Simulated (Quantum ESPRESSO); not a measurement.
# TaS2 (P-3m1) in Quantum ESPRESSO: further runs, part 2 of 3

Quantum ESPRESSO 7.5. The steps go on from the part before.

### 3 Hubbard U by linear response, LDA+U

pw.in

```
&CONTROL
  calculation = 'scf'
  prefix = 'pwscf'
  outdir = './tmp'
  pseudo_dir = './pseudo'
  tprnfor = .true.
  tstress = .true.
  disk_io = 'low'
/
&SYSTEM
  ibrav = 0
  nat = 3
  ntyp = 2
  ecutwfc = 58
  nbnd = 22
  occupations = 'smearing'
  smearing = 'gaussian'
  degauss = 0.00999582
/
&ELECTRONS
  conv_thr = 6d-10
  electron_maxstep = 120
  mixing_beta = 0.3
/
ATOMIC_SPECIES
Ta   180.9479 Ta.upf
S     32.0600 S.upf
CELL_PARAMETERS angstrom
   3.3500000000    0.0000000000    0.0000000000
  -1.6750000000    2.9011851027    0.0000000000
   0.0000000000    0.0000000000    5.8600000000
ATOMIC_POSITIONS crystal
Ta     0.0000000000    0.0000000000    0.0000000000
S      0.6666666667    0.3333333333    0.7500000000
S      0.3333333333    0.6666666667    0.2500000000
K_POINTS automatic
8 8 4 0 0 0
HUBBARD {ortho-atomic}
U Ta-5d 0.0001
```

scf2.in

```
&CONTROL
  calculation = 'scf'
  prefix = 'pwscf'
  outdir = './tmp'
  pseudo_dir = './pseudo'
  tprnfor = .true.
  tstress = .true.
  disk_io = 'low'
/
&SYSTEM
  ibrav = 0
  nat = 3
  ntyp = 2
  ecutwfc = 58
  nbnd = 22
  occupations = 'smearing'
  smearing = 'gaussian'
  degauss = 0.00999582
/
&ELECTRONS
  conv_thr = 1d-13
  electron_maxstep = 120
  mixing_beta = 0.3
  startingpot = 'file'
  startingwfc = 'file'
/
ATOMIC_SPECIES
Ta   180.9479 Ta.upf
S     32.0600 S.upf
CELL_PARAMETERS angstrom
   3.3500000000    0.0000000000    0.0000000000
  -1.6750000000    2.9011851027    0.0000000000
   0.0000000000    0.0000000000    5.8600000000
ATOMIC_POSITIONS crystal
Ta     0.0000000000    0.0000000000    0.0000000000
S      0.6666666667    0.3333333333    0.7500000000
S      0.3333333333    0.6666666667    0.2500000000
K_POINTS automatic
8 8 4 0 0 0
HUBBARD {ortho-atomic}
U Ta-5d 0.0001
```

hp.in

```
&INPUTHP
  prefix = 'pwscf'
  outdir = './tmp'
  nq1 = 2
  nq2 = 2
  nq3 = 2
  conv_thr_chi = 1d-06
  niter_max = 80
  iverbosity = 1
  alpha_mix(1) = 0.15
/
```

Potentials or basis: PseudoDojo 0.4.1 SR LDA standard.

On the command line:

```
OMP_NUM_THREADS=1 pw.x -in pw.in > pw.out
OMP_NUM_THREADS=1 pw.x -in scf2.in > scf2.out
OMP_NUM_THREADS=1 hp.x -in hp.in > hp.out
```

pw.out:

```text
This program is part of the open-source Quantum ESPRESSO suite
     for quantum simulation of materials; please cite
[... 9 lines left out ...]
     --------------------
     sticks:   dense  smooth     PW     G-vecs:    dense   smooth      PW
     Sum         649     649    199                22937    22937    3731

     Using Slab Decomposition

     bravais-lattice index     =            0
     lattice parameter (alat)  =       6.3306  a.u.
     unit-cell volume          =     384.3390 (a.u.)^3
     number of atoms/cell      =            3
     number of atomic types    =            2
     number of electrons       =        25.00
     number of Kohn-Sham states=           22
     kinetic-energy cutoff     =      58.0000  Ry
     charge density cutoff     =     232.0000  Ry
     scf convergence threshold =      6.0E-10
     mixing beta               =       0.3000
     number of iterations used =            8  plain     mixing
     Exchange-correlation= SLA  PW   NOGX NOGC
                           (   1   4   0   0   0   0   0)
     Hubbard projectors: ortho-atomic
     Hubbard parameters of DFT+U (Dudarev formulation) in eV:
     U(Ta-5d) =  0.0001

     Internal variables: lda_plus_u =T, lda_plus_u_kind = 0

     Internal variables: orbital_resolved =F, hub_pot_fix =F, apply_U = F

     celldm(1)=   6.330583  celldm(2)=   0.000000  celldm(3)=   0.000000
     celldm(4)=   0.000000  celldm(5)=   0.000000  celldm(6)=   0.000000

     crystal axes: (cart. coord. in units of alat)
               a(1) = (   1.000000   0.000000   0.000000 )
               a(2) = (  -0.500000   0.866025   0.000000 )
               a(3) = (   0.000000   0.000000   1.749254 )

     reciprocal axes: (cart. coord. in units 2 pi/alat)
               b(1) = (  1.000000  0.577350 -0.000000 )
               b(2) = (  0.000000  1.154701  0.000000 )
               b(3) = (  0.000000 -0.000000  0.571672 )

     PseudoPot. # 1 for Ta read from file:
     Ta.upf
     Pseudo is Norm-conserving + core correction, Zval = 13.0
     Generated using ONCVPSP code by D. R. Hamann
     Using radial grid of 1432 points,  8 beta functions with:
                l(1) =   0
                l(2) =   0
                l(3) =   1
                l(4) =   1
                l(5) =   2
                l(6) =   2
                l(7) =   3
                l(8) =   3
[... 129 lines left out ...]
     estimated scf accuracy    <       0.12499976 Ry
[... 64 lines left out ...]
     iteration # 11     ecut=    58.00 Ry     beta= 0.30
     Davidson diagonalization with overlap
     ethr =  7.89E-12,  avg # of iterations =  1.8

     End of self-consistent calculation

     =================== HUBBARD OCCUPATIONS ===================
     ------------------------ ATOM    1 ------------------------
     Tr[ns(  1)] =   3.94114
     eigenvalues:
       0.370  0.371  0.371  0.429  0.429
     eigenvectors (columns):
       1.000  0.000  0.000  0.000 -0.000
      -0.000  0.221  0.144 -0.115  0.958
      -0.000 -0.144  0.221 -0.958 -0.115
       0.000  0.527 -0.808 -0.261 -0.032
       0.000 -0.808 -0.527 -0.032  0.261
     occupation matrix ns (before diag.):
       0.370 -0.000 -0.000 -0.000 -0.000
      -0.000  0.425 -0.000  0.000  0.015
      -0.000 -0.000  0.425  0.015 -0.000
      -0.000  0.000  0.015  0.375  0.000
[... 72 lines left out ...]
   -58.3418 -25.0585 -24.8575 -24.7850  -3.1650  -2.5556   3.8791   4.8646
     6.2539   6.3664   7.8812   8.3014   9.3504  12.5388  12.7973  14.7488
    15.3576  15.7604  15.9563  18.5817  21.3098  21.7656

          k = 0.0000-0.5774 0.0000 (  2870 PWs)   bands (ev):

   -58.3399 -25.1020 -24.8678 -24.7760  -3.0140  -2.3251   3.3590   5.7518
     5.8679   6.2800   6.9253   8.1351   9.5391  12.7595  13.2943  14.7402
    15.5605  15.8801  17.6896  19.1226  19.2341  19.3931

          k = 0.0000-0.5774 0.1429 (  2870 PWs)   bands (ev):

   -58.3399 -25.1020 -24.8678 -24.7761  -3.0669  -2.2474   3.3264   5.2557
     6.0728   6.2099   7.4839   8.2798   9.4009  12.7559  13.2909  14.6022
    15.1747  15.9330  16.8250  18.2955  19.8056  19.9309

          k = 0.0000-0.5774-0.2858 (  2856 PWs)   bands (ev):

   -58.3399 -25.1020 -24.8678 -24.7761  -3.1117  -2.1769   3.2763   5.1047
     5.9921   6.1471   8.1735   8.4212   9.0820  12.7513  13.2864  14.6677
    14.8499  15.5186  16.9058  17.1958  20.5831  21.1719

          k = 0.1250 0.2165 0.0000 (  2861 PWs)   bands (ev):
[... 103 lines left out ...]
   -58.3418 -25.0585 -24.8575 -24.7850  -3.0642  -2.6939   4.0627   5.2693
     6.0845   6.3341   7.1053   8.1360   9.6412  12.5078  12.5753  15.1675
    15.7913  16.3997  16.9789  18.2947  20.2819  20.3634

          k =-0.1250 0.3608-0.1429 (  2861 PWs)   bands (ev):

   -58.3432 -25.0115 -24.8669 -24.7912  -3.1947  -2.8149   4.7105   5.0831
     5.7594   6.5214   7.1704   7.8421  10.6255  11.4028  12.8895  14.2090
    15.6202  17.5242  17.8969  18.8194  19.5179  19.9985

          k =-0.1250 0.5052-0.1429 (  2865 PWs)   bands (ev):

   -58.3399 -25.0779 -24.8928 -24.7762  -2.9177  -2.4418   3.7536   5.2098
     6.1141   6.2384   7.1275   7.3635  10.3575  12.2451  13.0630  14.4803
    15.6452  16.7483  17.1816  18.6783  19.1234  20.4960

     the Fermi energy is    10.3548 ev

!    total energy              =    -174.80220439 Ry
     estimated scf accuracy    <          2.9E-11 Ry
     smearing contrib. (-TS)   =      -0.00168961 Ry
     internal energy E=F+TS    =    -174.80051478 Ry

     The total energy is F=E-TS. E is the sum of the following terms:
     one-electron contribution =     -62.39544629 Ry
     hartree contribution      =      40.46443279 Ry
     xc contribution           =     -42.16512380 Ry
     ewald contribution        =    -110.70438622 Ry
     Hubbard energy            =       0.00000874 Ry

     convergence has been achieved in  11 iterations

     Forces acting on atoms (cartesian axes, Ry/au):

     atom    1 type  1   force =     0.00000000    0.00000000    0.00000000
     atom    2 type  2   force =     0.00000000    0.00000000   -0.02704071
     atom    3 type  2   force =     0.00000000    0.00000000    0.02704071

     Total force =     0.038241     Total SCF correction =     0.000004

     Computing stress (Cartesian axis) and pressure

          total   stress  (Ry/bohr**3)                   (kbar)     P=        7.93
  -0.00005187  -0.00000000  -0.00000000           -7.63       -0.00       -0.00
   0.00000000  -0.00005187  -0.00000000            0.00       -7.63       -0.00
  -0.00000000  -0.00000000   0.00026539           -0.00       -0.00       39.04

=------------------------------------------------------------------------------=
   JOB DONE.
=------------------------------------------------------------------------------=
```

hp.out:

```text
This program is part of the open-source Quantum ESPRESSO suite
     for quantum simulation of materials; please cite
         "P. Giannozzi et al., J. Phys.:Condens. Matter 21 395502 (2009);
         "P. Giannozzi et al., J. Phys.:Condens. Matter 29 465901 (2017);
         "P. Giannozzi et al., J. Chem. Phys. 152 154105 (2020);
     in publications or presentations arising from this work. More details at

[... 886 lines left out ...]

     PRINTING TIMING FROM HP ROUTINES:

     PRINTING TIMING FROM LR MODULE:

=------------------------------------------------------------------------------=
   JOB DONE.
=------------------------------------------------------------------------------=
```

What came out:

```
Free energy                    : -2378.3052 eV
Pressure                       : 0.8 GPa
Largest force                  : 0.695 eV/Å
Band gap on the k mesh         : none (metal or under the smearing width)
Hubbard U from linear response : 2.80 eV
```

Forces on the atoms (eV/Å):
```
Ta   0.000  0.000  0.000
S    0.000  0.000 -0.695
S    0.000  0.000  0.695
```

Eigenvalues of the final occupation matrices:
| site | spin | trace | eigenvalues |
| --- | --- | --- | --- |
| Ta 1 5d | each | 1.97 | 0.37 0.37 0.37 0.43 0.43 |

Hubbard U from linear response:
| site | manifold | U (eV) |
| --- | --- | --- |
| 1 | Ta-5d | 2.80 |
On the first site the bare response is -1.026 and the screened one -0.260 eV⁻¹.

Caveat: U without spin polarisation on a metal has little footing. Spin-orbit coupling is left out, which matters for the levels of Ta.

(Continued in part 3 of 3.)
